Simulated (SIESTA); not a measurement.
Crystal: K2Se.

```
Se K
1.0
     0.00000    3.83800    3.83800
     3.83800    0.00000    3.83800
     3.83800    3.83800    0.00000
Se K
1 2
Direct
  0.00000 0.00000 0.00000
  0.75000 0.75000 0.75000
  0.25000 0.25000 0.25000
```

Base run:

```yaml
Program: SIESTA 5.4.2
Functional: LDA
Potentials_or_basis: PseudoDojo 0.4 standard (LDA files)
Basis: DZP (energy shift 0.003 Ry; two zetas on semicore shells; d shell added on K)
Grid_cutoff: 800 Ry
Energy_shift: 0.003 Ry
k_mesh: 6 × 6 × 6
Occupations: fermi-dirac, width 0.05 eV
Spin: no spin polarisation
```

Its results: band gap on the k mesh 1.96 eV, indirect (least direct gap 2.10 eV); pressure -1.5 GPa.

Q: The run is repeated on the same cell with these changes: functional from LDA to PBEsol; potentials or basis from PseudoDojo 0.4 standard (LDA files) to PseudoDojo 0.4 standard (PBEsol files). What comes out?

A: Band gap on the k mesh 2.12 eV, indirect (least direct gap 2.26 eV); pressure -0.4 GPa.

Caveats: the basis of atomic orbitals isn't converged, which shifts pressures, moduli and gaps.

Wall-clock times with 3 atoms in the input: LDA band structure, 42 s; PBEsol band structure, 48 s. They ran on one thread of Intel Xeon 6975P-C (Granite Rapids). Launch command of the longer: `siesta K2Se.fdf > K2Se.out 2>&1`. This isn't a like-for-like benchmark. The hosts were shared with other jobs, which can slow a run.
